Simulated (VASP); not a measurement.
# WSe2 (P6_3/mmc) in VASP: notebook, part 2 of 2

VASP 6.6.1.

**4. Single point, LDA, spin-orbit coupling, no magnetisation**

This run uses another cell than the first one, of 16.26 Å³/atom, 0.827 times its volume.

INCAR reads:

```
SYSTEM = WSe2
PREC = Accurate
ENCUT = 520
EDIFF = 1E-6
ISMEAR = -1
SIGMA = 0.05
LREAL = .False.
LASPH = .True.
NELM = 80
ALGO = Normal
ISIF = 2
LWAVE = .False.
LCHARG = .True.
LNONCOLLINEAR = .True.
MAGMOM = 0 0 0 0 0 0 0 0 0 0 0 0 0 0 0 0 0 0
LORBIT = 11
LSORBIT = .True.
GGA_COMPAT = .False.
LMAXMIX = 4
GGA = CA
LVHAR = .True.
KPAR = 4
```

KPOINTS reads:

```
regular mesh
0
Gamma
  12 12 3
  0 0 0
```

POSCAR reads:

```
WSe2                                    
1.0
    3.1079738368      0.0000000000     -0.0000000000
   -1.5539869184      2.6915842968     -0.0000000000
   -0.0000000000     -0.0000000000     11.6638059520
  Se              W             
     4     2
Direct
     0.3333333300000021    0.6666666699999979    0.8948558265935610
     0.6666666699999979    0.3333333300000021    0.3948558265935612
     0.3333333300000021    0.6666666699999979    0.6051441734064390
     0.6666666699999979    0.3333333300000021    0.1051441734064389
     0.6666666699999979    0.3333333300000021    0.7500000000000000
     0.3333333300000021    0.6666666699999979    0.2500000000000000
```

Potentials or basis: VASP PAW LDA potentials, release 64 (Se, W_sv).

Run with:

```
$ cat potpaw_LDA.64/Se/POTCAR potpaw_LDA.64/W_sv/POTCAR > POTCAR
$ mpirun -np 4 vasp_ncl > vasp.out
```

OUTCAR:

```text
SYSTEM = WSe2
   PREC = Accurate
   ENCUT = 520
   EDIFF = 1E-6
   ISMEAR = -1
   LREAL = .False.
   LASPH = .True.
   NELM = 80
   ISIF = 2
   LNONCOLLINEAR = .True.
   LORBIT = 11
   LSORBIT = .True.
   GGA = CA

 ion  position               nearest neighbor table
   1  0.333  0.667  0.895-   5 2.46   5 2.46   5 2.46
   2  0.667  0.333  0.395-   6 2.46   6 2.46   6 2.46
   3  0.333  0.667  0.605-   5 2.46   5 2.46   5 2.46
   4  0.667  0.333  0.105-   6 2.46   6 2.46   6 2.46
   5  0.667  0.333  0.750-   1 2.46   3 2.46   1 2.46   3 2.46   1 2.46   3 2.46
   6  0.333  0.667  0.250-   2 2.46   4 2.46   2 2.46   4 2.46   2 2.46   4 2.46

  LATTYP: Found a hexagonal cell.
 ALAT       =     3.1079738368
 C/A-ratio  =     3.7528649096

  Lattice vectors:

 A1 = (   3.1079738368,   0.0000000000,   0.0000000000)
 A2 = (  -1.5539869184,   2.6915842968,   0.0000000000)
 A3 = (   0.0000000000,   0.0000000000,  11.6638059520)

Analysis of symmetry for initial positions (statically):
=====================================================================
 Subroutine PRICEL returns:
 Original cell was already a primitive cell.

 Routine SETGRP: Setting up the symmetry group for a
 hexagonal supercell.

 Subroutine GETGRP returns: Found 24 space group operations
 (whereof 12 operations were pure point group operations)
 out of a pool of 24 trial point group operations.

The static configuration has the point symmetry D_3d.
 The point group associated with its full space group is D_6h.

Analysis of symmetry for dynamics (positions and initial velocities):
=====================================================================
 Subroutine PRICEL returns:
 Original cell was already a primitive cell.

 Routine SETGRP: Setting up the symmetry group for a
 hexagonal supercell.

 Subroutine GETGRP returns: Found 24 space group operations
 (whereof 12 operations were pure point group operations)
 out of a pool of 24 trial point group operations.

The dynamic configuration has the point symmetry D_3d.
 The point group associated with its full space group is D_6h.

Analysis of structural, dynamic, and magnetic symmetry:
=====================================================================
 Subroutine PRICEL returns:
 Original cell was already a primitive cell.

 Routine SETGRP: Setting up the symmetry group for a
 hexagonal supercell.

 Subroutine GETGRP returns: Found 24 space group operations
 (whereof 12 operations were pure point group operations)
 out of a pool of 24 trial point group operations.

The overall configuration has the point symmetry D_3d.
 The point group associated with its full space group is D_6h.

 Subroutine INISYM returns: Found 24 space group operations
 (whereof 12 operations are pure point group operations),
 and found     1 'primitive' translations

----------------------------------------------------------------------------------------

[... 149 lines left out ...]

 E-fermi :   9.4959     XC(G=0): -12.2440

 val. band max:        9.4642753053   @ k =   0.0000   0.0000   0.0000
 cond. band min:       9.5996514627   @ k =   0.1667   0.1667   0.0000
 fundamental gap:      0.1353761573
 Fermi energy:         9.4959456640

 k-point     1 :       0.0000    0.0000    0.0000
  band No.  band energies     occupation
      1     -64.5943      1.00000
      2     -64.5943      1.00000
      3     -64.5943      1.00000
      4     -64.5943      1.00000
      5     -34.9666      1.00000
      6     -34.9666      1.00000
[... 1549 lines left out ...]
     61      12.4692      0.00000
     62      12.4692      0.00000

 [... further k-points ...]
[... 5 lines left out ...]
  --------------------------------------------------------------------------------------
  -------------------------------------------------------------------------------------
  Total       12.2930752     12.2930752     12.3886674      0.0000000      0.0000000      0.0000000
  in kB      201.8577818    201.8577817    203.4274474      0.0000000      0.0000000      0.0000000
  external PRESSURE =     202.3810036 kB  Pullay stress =       0.0000000 kB

 VOLUME and BASIS-vectors are now :
 -----------------------------------------------------------------------------
  energy-cutoff  :      520.00
  volume of cell :       97.57
      direct lattice vectors                 reciprocal lattice vectors
     3.107973837  0.000000000  0.000000000     0.321753030  0.185764199  0.000000000
    -1.553986918  2.691584297  0.000000000     0.000000000  0.371528397  0.000000000
     0.000000000  0.000000000 11.663805952     0.000000000  0.000000000  0.085735308

 POSITION                                       TOTAL-FORCE (eV/Angst)
 -----------------------------------------------------------------------------------
     -0.00000      1.79439     10.43742        -0.000000      0.000000      0.044033
      1.55399      0.89719      4.60552        -0.000000      0.000000      0.044033
     -0.00000      1.79439      7.05828         0.000000      0.000000     -0.044033
      1.55399      0.89719      1.22638        -0.000000     -0.000000     -0.044033
      1.55399      0.89719      8.74785         0.000000     -0.000000     -0.000000
     -0.00000      1.79439      2.91595        -0.000000     -0.000000     -0.000000
 -----------------------------------------------------------------------------------
    total drift:                                0.000000      0.000000     -0.000000

  FREE ENERGIE OF THE ION-ELECTRON SYSTEM (eV)
  ---------------------------------------------------
  free  energy   TOTEN  =       -49.1963539805 eV

  energy  without entropy=      -49.1953401367  energy(sigma->0) =      -49.19584706

 Spin-Orbit-Coupling matrix elements

 Ion:    1  E_soc:     -0.0459563
 l=   1
     0.0000000    -0.0075708    -0.0078944
    -0.0075708     0.0000000    -0.0075708
    -0.0078944    -0.0075708     0.0000000
 l=   2
     0.0000000     0.0000065     0.0000000     0.0000065     0.0000019
     0.0000065     0.0000000     0.0000083     0.0000134     0.0000065
     0.0000000     0.0000083     0.0000000     0.0000083     0.0000000
     0.0000065     0.0000134     0.0000083     0.0000000     0.0000065
     0.0000019     0.0000065     0.0000000     0.0000065     0.0000000
 l=   3
     0.0000000     0.0000000     0.0000000     0.0000000     0.0000000     0.0000000     0.0000000
     0.0000000     0.0000000     0.0000000     0.0000000     0.0000000     0.0000000     0.0000000
     0.0000000     0.0000000     0.0000000     0.0000000     0.0000000     0.0000000     0.0000000
     0.0000000     0.0000000     0.0000000     0.0000000     0.0000000     0.0000000     0.0000000
[... 89 lines left out ...]
 l=   2
     0.0000000    -0.0056155     0.0000000    -0.0056155    -0.0248347
    -0.0056155     0.0000000    -0.0170569    -0.0048002    -0.0056155
     0.0000000    -0.0170569     0.0000000    -0.0170569     0.0000000
    -0.0056155    -0.0048002    -0.0170569     0.0000000    -0.0056155
    -0.0248347    -0.0056155     0.0000000    -0.0056155     0.0000000
 l=   3
     0.0000000     0.0000000     0.0000000     0.0000000     0.0000000     0.0000000     0.0000000
     0.0000000     0.0000000     0.0000000     0.0000000     0.0000000     0.0000000     0.0000000
     0.0000000     0.0000000     0.0000000     0.0000000     0.0000000     0.0000000     0.0000000
     0.0000000     0.0000000     0.0000000     0.0000000     0.0000000     0.0000000     0.0000000
     0.0000000     0.0000000     0.0000000     0.0000000     0.0000000     0.0000000     0.0000000
     0.0000000     0.0000000     0.0000000     0.0000000     0.0000000     0.0000000     0.0000000
     0.0000000     0.0000000     0.0000000     0.0000000     0.0000000     0.0000000     0.0000000

 total charge

# of ion       s       p       d       tot
------------------------------------------
    1        1.489   2.403   0.101   3.993
    2        1.489   2.403   0.101   3.993
    3        1.489   2.403   0.101   3.993
    4        1.489   2.403   0.101   3.993
    5        2.331   6.340   3.588  12.259
    6        2.331   6.340   3.588  12.259
--------------------------------------------------
tot         10.617  22.293   7.581  40.491

 magnetization (x)

# of ion       s       p       d       tot
------------------------------------------
    1        0.000   0.000   0.000   0.000
    2       -0.000  -0.000   0.000  -0.000
    3       -0.000   0.000   0.000   0.000
    4        0.000  -0.000   0.000  -0.000
    5       -0.000   0.000   0.000   0.000
    6        0.000   0.000   0.000   0.000
--------------------------------------------------
tot         -0.000   0.000   0.000   0.000

 magnetization (y)

# of ion       s       p       d       tot
------------------------------------------
    1        0.000   0.000   0.000   0.000
    2       -0.000   0.000   0.000  -0.000
    3       -0.000   0.000   0.000  -0.000
    4       -0.000   0.000   0.000  -0.000
    5       -0.000   0.000  -0.000  -0.000
    6       -0.000   0.000  -0.000  -0.000
--------------------------------------------------
tot         -0.000   0.000  -0.000  -0.000

 magnetization (z)

# of ion       s       p       d       tot
------------------------------------------
    1        0.000   0.000   0.000   0.000
    2        0.000   0.000   0.000   0.000
    3        0.000   0.000   0.000   0.000
    4        0.000   0.000   0.000   0.000
    5        0.000   0.000   0.000   0.000
    6        0.000   0.000   0.000   0.000
--------------------------------------------------
tot          0.000   0.000   0.000   0.000
```

Wall time 82 s (4 MPI ranks of Intel Xeon 6975P-C (Granite Rapids), shared host); peak memory 0.53 GiB.

What came out:

* Free energy: -49.1964 eV
* Pressure: 20.2 GPa
* Largest force: 0.044 eV/Å
* Valence electrons inside the program's atomic spheres: Se 3.99; W 12.26

Forces in eV/Å, atoms in the order of the input:
```
Se   0.000  0.000  0.044
Se   0.000  0.000  0.044
Se   0.000  0.000 -0.044
Se   0.000  0.000 -0.044
W    0.000  0.000  0.000
W    0.000  0.000  0.000
```

Caveat: so large a pressure means that the cell lies far from this level's equilibrium, or that cutoff or potentials fall short.

**5. Single point, LDA, spin-orbit coupling, no magnetisation**

This run uses another cell than the first one, of 15.46 Å³/atom, 0.786 times its volume.

INCAR is that of step 4.

KPOINTS is that of step 4.

POSCAR reads:

```
WSe2                                    
1.0
    3.0562166984      0.0000000000     -0.0000000000
   -1.5281083492      2.6467613001      0.0000000000
   -0.0000000000     -0.0000000000     11.4692644804
  Se              W             
     4     2
Direct
     0.3333333300000021    0.6666666699999979    0.8977107098192360
     0.6666666699999979    0.3333333300000021    0.3977107098192360
     0.3333333300000021    0.6666666699999979    0.6022892901807640
     0.6666666699999979    0.3333333300000021    0.1022892901807641
     0.6666666699999979    0.3333333300000021    0.7500000000000000
     0.3333333300000021    0.6666666699999979    0.2500000000000000
```

Run with:

```
$ cat potpaw_LDA.64/Se/POTCAR potpaw_LDA.64/W_sv/POTCAR > POTCAR
$ mpirun -np 4 vasp_ncl > vasp.out
```

Run time: 88 s. Hardware: 4 MPI ranks of Intel Xeon 6975P-C (Granite Rapids), shared host; peak memory 0.54 GiB.

The run converged. Its results:

```
Free energy                                           : -48.4539 eV
Pressure                                              : 30.2 GPa
Largest force                                         : 0.053 eV/Å
Valence electrons inside the program's atomic spheres : Se 4.03; W 12.34
```

Forces on the atoms (eV/Å):
```
Se   0.000  0.000  0.053
Se   0.000  0.000  0.053
Se   0.000  0.000 -0.053
Se   0.000  0.000 -0.053
W    0.000  0.000  0.000
W    0.000  0.000  0.000
```

Stress tensor (GPa, compression positive):
```
30.14  0.00  0.00
 0.00 30.14  0.00
 0.00  0.00 30.32
```

Caveat: the pressure on the cell as given is tens of GPa.

**6. Single point, LDA, spin-orbit coupling, no magnetisation**

This run uses another cell than the first one, of 14.83 Å³/atom, 0.754 times its volume.

INCAR is that of step 5.

KPOINTS is that of step 5.

POSCAR reads:

```
WSe2                                    
1.0
    3.0119665072      0.0000000000      0.0000000000
   -1.5059832536      2.6084395104      0.0000000000
   -0.0000000000      0.0000000000     11.3232432140
  Se              W             
     4     2
Direct
     0.3333333300000021    0.6666666699999979    0.8999410948584092
     0.6666666699999979    0.3333333300000021    0.3999410948584092
     0.3333333300000021    0.6666666699999979    0.6000589051415908
     0.6666666699999979    0.3333333300000021    0.1000589051415908
     0.6666666699999979    0.3333333300000021    0.7500000000000000
     0.3333333300000021    0.6666666699999979    0.2500000000000000
```

Potentials or basis: VASP PAW LDA potentials, release 64 (Se, W_sv).

Run with:

```
$ cat potpaw_LDA.64/Se/POTCAR potpaw_LDA.64/W_sv/POTCAR > POTCAR
$ mpirun -np 4 vasp_ncl > vasp.out
```

It took 88 s on 4 MPI ranks of Intel Xeon 6975P-C (Granite Rapids), shared host; peak memory 0.53 GiB.

Results (log left out):

```
Free energy                                           : -47.6246 eV
Pressure                                              : 40.2 GPa
Largest force                                         : 0.054 eV/Å
Valence electrons inside the program's atomic spheres : Se 4.06; W 12.41
```

Forces on the atoms (eV/Å):
```
Se   0.000  0.000  0.054
Se   0.000  0.000  0.054
Se   0.000  0.000 -0.054
Se   0.000  0.000 -0.054
W    0.000  0.000  0.000
W    0.000  0.000  0.000
```

Stress tensor (GPa, compression positive):
```
40.16  0.00  0.00
 0.00 40.16  0.00
 0.00  0.00 40.28
```

Caveat: the pressure on the cell as given is tens of GPa.

**7. The runs side by side**

| cell | P gpa | pressure (GPa) | largest force (eV/Å) |
| --- | --- | --- | --- |
| P6_3/mmc, 19.66 Å³/atom | 0 | 0.2 | 0.04 |
| P6_3/mmc, 17.37 Å³/atom | 10 | 10.3 | 0.04 |
| P6_3/mmc, 16.26 Å³/atom | 20 | 20.2 | 0.04 |
| P6_3/mmc, 15.46 Å³/atom | 30 | 30.2 | 0.05 |
| P6_3/mmc, 14.83 Å³/atom | 40 | 40.2 | 0.05 |

Alike in all rows: task single point; level LDA; potentials or basis VASP PAW LDA potentials, release 64 (Se, W_sv); spin SOC, no magnetisation; k mesh 12 × 12 × 3; cutoff (eV) 520; smearing fermi-dirac 0.05 eV.

Caveats: the pressure on the cell as given is tens of GPa (some runs); so large a pressure means that the cell lies far from this level's equilibrium, or that cutoff or potentials fall short (some runs).

Absolute energies hang on the potentials; compare differences alone.
